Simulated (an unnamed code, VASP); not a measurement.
BH3 in VASP and in the unnamed code

```
B H
1.0
     4.40430    0.00000    0.00000
     0.00000    6.50070    0.00000
    -2.87322    0.00000    5.54417
B H
4 12
Direct
  0.64155 0.54097 0.64500
  0.35845 0.04097 0.85500
  0.35845 0.45903 0.35500
  0.64155 0.95903 0.14500
  0.59541 0.49018 0.81166
  0.40459 0.99018 0.68834
  0.40459 0.50982 0.18834
  0.59541 0.00982 0.31166
  0.35804 0.62389 0.47780
  0.64196 0.12389 0.02220
  0.64196 0.37611 0.52220
  0.35804 0.87611 0.97780
  0.87806 0.64754 0.67317
  0.12194 0.14754 0.82683
  0.12194 0.35246 0.32683
  0.87806 0.85246 0.17317
```

Alike in both runs: functional PBE; k mesh 7 × 5 × 5; occupations fermi-dirac, width 0.02 eV; no spin polarisation.

The unnamed code relaxed the structure, and its values are those at the end. VASP's run is a single point on that final structure, the one shown.

|  | VASP | unnamed code |
| --- | --- | --- |
| version | VASP 6.6.1 | unnamed code |
| potentials or method | VASP PAW PBE potentials, release 64 (B, H) | plane-wave PAW, scalar-relativistic |
| plane-wave cutoff (eV) | 520 | 420 |
| valence electrons in the cell | 24 | 24 |

```tsv
	VASP	unnamed code	unnamed code less VASP
gap on the k mesh at the Fermi level (eV)	5.34	5.34	+0.001
pressure (GPa)	0.4	0.6	+0.14
rms of the force components (eV/Å)	0.007	0.004	-0.0026
```

The unnamed code warned: «stress_scf_threshold_loose».

Caveats: an odd mesh through Γ misses points on the zone boundary, where band edges often lie.

Time and hardware:

- unnamed code: 37 s of wall time on 1 thread of an Arm Neoverse V2, started by `dft run input.yaml --threads 1 --pin off --max-ram 2560MiB --backend cpu --events-out ev --progress --plain --runs-dir out`.

Each time is that of a single run on a shared host, so it is rough. The unnamed code's time covers its whole relaxation, of 4 steps. The unnamed code was a development build. These times show the scale of the cost.
